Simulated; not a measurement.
# Relaxing LiAgO

The calculation used DFT PBE, scalar-relativistic, plane waves, PAW. Run with 420 eV cutoff, 8×8×8 k-mesh, Gaussian smearing of 0.10 eV, no spin polarisation.

What was changed: 4 of 8 Ag sites taken by Li, cell and atoms relaxed.

Command:

```bash
dft run input.yaml --threads 2 --pin off --max-ram 5120MiB --backend cpu --events-out ev --progress --plain --runs-dir out
```

Input:

```yaml
crystal:
  lattice:
    - [-4.489644706, 4.489644706, 0.0]
    - [0.0, 4.489644706, -4.489644706]
    - [-4.489644706, 0.0, -4.489644706]
  atoms:
    - { symbol: Li, position: [0.875, 0.875, 0.375] }
    - { symbol: Li, position: [0.375, 0.375, 0.875] }
    - { symbol: Li, position: [0.375, 0.875, 0.875] }
    - { symbol: Li, position: [0.875, 0.375, 0.375] }
    - { symbol: Ag, position: [0.875, 0.375, 0.875] }
    - { symbol: Ag, position: [0.375, 0.875, 0.375] }
    - { symbol: Ag, position: [0.875, 0.875, 0.875] }
    - { symbol: Ag, position: [0.375, 0.375, 0.375] }
    - { symbol: O, position: [0.0, 0.0, 0.0] }
    - { symbol: O, position: [0.5, 0.5, 0.5] }
    - { symbol: O, position: [0.75, 0.75, 0.75] }
    - { symbol: O, position: [0.25, 0.25, 0.25] }
basis:
  ecutwfc: 420
kpoints:
  mp_grid: { grid: [8, 8, 8] }
hamiltonian:
  xc: pbe
scf:
  occupations: { method: gaussian, width: 0.1 }
output:
  forces: true
  stress: true
  eigenvalues: true
relax:
  adjacent_minimum: "off"
  f_tol: 0.015
  max_steps: 60
  cell: { stress_tol: 0.15 }
```

F is the free energy. 

Steps:

| step | F − F(1) (eV) | largest force component (eV/Å) | V (Å³/atom) | P (GPa) |
| --- | --- | --- | --- | --- |
| 1 | 0.0000 | 2.658 | 15.083 | 5.94 |
| 2 | -0.8035 | 1.265 | 15.330 | 1.42 |
| 3 | -1.1072 | 0.245 | 14.857 | 1.34 |
| 4 | -1.1262 | 0.050 | 15.079 | 0.08 |
| 5 | -1.1302 | 0.022 | 15.099 | -0.13 |
| 6 | -1.1325 | 0.007 | 15.086 | -0.06 |
| 7 | -1.1341 | 0.000 | 15.069 | 0.00 |
| 8 | -1.1341 | 0.000 | 15.069 | 0.00 |

Relaxed structure:

```xyz
12
Lattice="-4.5127 4.4764 -0.0574 0.0000 4.5338 -4.5338 -4.5127 0.0574 -4.4764" Properties=species:S:1:pos:R:3 pbc="T T T"
Li   -5.6409    7.9055   -5.6960
Li   -5.6409    3.4291   -5.6386
Li   -5.6409    5.6960   -7.9055
Li   -5.6409    5.6386   -3.4291
Ag   -7.8972    5.6673   -5.6673
Ag   -3.3845    5.6673   -5.6673
Ag   -7.8972    7.9342   -7.9342
Ag   -3.3845    3.4004   -3.4004
O    -0.1977    0.0000    0.0000
O    -4.7103    4.5338   -4.5338
O    -6.5714    6.8008   -6.8008
O    -2.0587    2.2669   -2.2669
```

The structure is orthorhombic, space group Cmme (No. 67). Conventional cell: a = 6.249 Å, b = 6.412 Å, c = 4.513 Å, α = 90.00°, β = 90.00°, γ = 90.00°. Around Li (site symmetry 2/m) lie 2 O at 1.82 Å. Ag (site symmetry 2/m) is surrounded by 2 O at 2.08 Å. O (site symmetry mm2) is surrounded by 2 Li at 1.82 Å and 2 Ag at 2.08 Å.

The run converged. It took 8.6 min on 2 threads of Arm Neoverse N1 (shared host), peak memory 1 GiB.